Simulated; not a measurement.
Gradients in Ti2O3 at several cell volumes

Reference cell: a COD entry, ions relaxed with PBE at fixed cell.

```yaml
crystal:
  lattice:
    - [2.57450, 1.48639, 4.54733]
    - [-2.57450, 1.48639, 4.54733]
    - [0.00000, -2.97278, 4.54733]
  atoms:
    - { symbol: Ti, position: [0.84613, 0.84613, 0.84613] }
    - { symbol: Ti, position: [0.65387, 0.65387, 0.65387] }
    - { symbol: Ti, position: [0.15387, 0.15387, 0.15387] }
    - { symbol: Ti, position: [0.34613, 0.34613, 0.34613] }
    - { symbol: O, position: [0.06282, 0.43718, 0.75000] }
    - { symbol: O, position: [0.75000, 0.06282, 0.43718] }
    - { symbol: O, position: [0.43718, 0.75000, 0.06282] }
    - { symbol: O, position: [0.93718, 0.56282, 0.25000] }
    - { symbol: O, position: [0.25000, 0.93718, 0.56282] }
    - { symbol: O, position: [0.56282, 0.25000, 0.93718] }
```

Atom numbers follow the list; atoms alike are taken as one site, whose name carries the number of the first.

The numbers come from a DFT calculation (PBE, plane waves and PAW, scalar-relativistic, collinear spin, 420 eV cutoff, Γ-centred 9×9×9 k-points, Fermi–Dirac smearing 0.05 eV). Start moments as typed (μB): 1 on each Ti, none on the rest.

The cell is scaled uniformly, and the ions relax again at each size.

V_zz in 10²¹ V/m²:

| V/V₀ | Ti V_zz (η) | O V_zz (η) |
| --- | --- | --- |
| 0.94 | -1.54 (0.00) | -2.51 (0.14) |
| 1.00 | -1.87 (0.00) | -2.76 (0.05) |
| 1.02 | -1.99 (0.00) | -2.83 (0.02) |
| 1.04 | -2.19 (0.00) | -2.91 (0.01) |
| 1.06 | -2.38 (0.00) | -2.98 (0.04) |

Problem. One more run gives Ti -1.69 (0.00), O -2.59 (0.10). At which V/V₀ was it made?

Solution. V/V₀ = 0.96. Ti changes steadily, and interpolating it between the rows gives 0.967. Logarithmic slopes d ln|V_zz|/d ln V over the series: Ti 3.5, O 1.4. Point charges on a uniformly scaled lattice would give −1; atoms that shift within the cell as it changes, and charge that moves in the bonds, make the difference.

At this cell the principal stresses reach 5 GPa in size with PBE, which can matter for small gradients. With no gap above 0.1 eV, as in a metal, the gradients converge slowly in k; expect changes of a tenth or more on a denser mesh. Semilocal functionals can leave a metal where correlation in the d or f shell opens a gap in the real compound, and that would change the values at and beside Ti. The start moments die out, and the run ends without spin.

Cost: 7 timed runs behind this (inputs of 10 atoms) needed 42 to 66 s of wall time each (median 57 s), on 4 threads of Intel Xeon Platinum 8259CL (Skylake/Cascade Lake). Launch command: `dft run input.yaml --threads 4 --pin off --max-ram 8192MiB --backend cpu --events-out ev --progress --plain --runs-dir out`. The hosts were shared, so the times are rough. The program was a development build.
